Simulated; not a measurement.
**HgTe (Coloradoite) under changes of volume**

One of the cells (33.215 Å³/atom); the others are scaled copies at fixed shape and fractional positions:

```
Hg Te
1.0
     0.00000    3.21450    3.21450
     3.21450    0.00000    3.21450
     3.21450    3.21450    0.00000
Hg Te
1 1
Cartesian
  0.0000 0.0000 0.0000
  4.8217 4.8217 4.8217
```

* Program: an electronic-structure code
* Functional: r2SCAN
* Potentials or basis: all-electron LAPW, scalar-relativistic
* Cutoff: 262 eV (chosen from the basis error)
* Basis error allowed: 0.001 eV/atom
* k mesh: 7 × 7 × 7
* Occupations: fermi-dirac, width 0.05 eV
* Spin: no spin polarisation

| volume (Å³/atom) | energy over the lowest point (meV/atom) | pressure (GPa) |
| --- | --- | --- |
| 31.223 | 83.69 | 7.2 |
| 31.887 | 57.18 | 5.7 |
| 32.551 | 36.47 | 4.4 |
| 33.215 | 20.92 | 3.2 |
| 33.880 | 9.98 | 2.1 |
| 34.544 | ? | ? |
| 35.208 | 0.00 | 0.4 |

Question: What does the run at 34.544 Å³/atom give?

Answer: Energy over the lowest point 3.15 meV/atom; pressure 1.2 GPa.

Worked out: A Birch-Murnaghan fit of order 3 (a polynomial in V^(-2/3)) to the other rows has its minimum at 35.51 Å³/atom, just outside them, with B0 = V·E''(V) = 40 GPa and B' = 5.1. It gives 3.16 meV/atom at 34.544 Å³/atom, against the run's 3.15, and -dE/dV = 1.2 GPa, against 1.2.

Energies are extrapolated to zero smearing.

Timing: 7 timed runs behind this (r2SCAN single point; inputs of 2 atoms) took 21 to 23 s of wall time each (median 22 s), on one thread of AMD EPYC 7R43 (Zen 3). Launch command: `dft run input.yaml --threads 1 --pin off --max-ram 3072MiB --backend cpu --events-out ev --progress --plain --runs-dir out`. The hosts were shared, and the program was a development build.
